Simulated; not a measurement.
Structure optimisation: beryllium, hcp

Computed with an electronic-structure code, DFT, PBE, plane waves (420 eV) with PAW, scalar-relativistic.

k-point mesh 16×16×9, Fermi-Dirac smearing 0.1 eV, no spin polarisation. Cell and atoms relax.

Starting structure:

```
Be
1.0
     2.28660    0.00000    0.00000
    -1.14330    1.98025    0.00000
     0.00000    0.00000    3.58330
Be
2
Cartesian
  0.0000 1.3202 0.8958
  1.1433 0.6601 2.6875
```

What cell does the relaxation end in?

P6_3/mmc with a = 2.266 Å, c = 3.559 Å (c/a = 1.571); 7.91 Å³ per atom against 8.11 at the start (-2.5 %).

How much energy does the relaxation gain?

1.9 meV per atom.

Path of the relaxation (the plane waves are chosen anew near the end, which can shift the energy a little):

```json
{"step": "0", "E − E(final) (meV/atom)": "1.93", "V (Å³/atom)": "8.113", "P (GPa)": "-2.97", "max force (eV/Å)": "0.000"}
{"step": "1", "E − E(final) (meV/atom)": "0.31", "V (Å³/atom)": "7.993", "P (GPa)": "-1.27", "max force (eV/Å)": "0.000"}
{"step": "2", "E − E(final) (meV/atom)": "-0.05", "V (Å³/atom)": "7.907", "P (GPa)": "0.06", "max force (eV/Å)": "0.000"}
{"step": "3", "E − E(final) (meV/atom)": "-0.05", "V (Å³/atom)": "7.910", "P (GPa)": "0.00", "max force (eV/Å)": "0.000"}
{"step": "4", "E − E(final) (meV/atom)": "-0.05", "V (Å³/atom)": "7.910", "P (GPa)": "0.00", "max force (eV/Å)": "0.000"}
{"step": "5", "E − E(final) (meV/atom)": "0.00", "V (Å³/atom)": "7.910", "P (GPa)": "-0.01", "max force (eV/Å)": "0.000"}
```

The PBE relaxation behind this (2 atoms in its input) took 9.2 s of wall time on one thread (processor not recorded). The program was a development build.
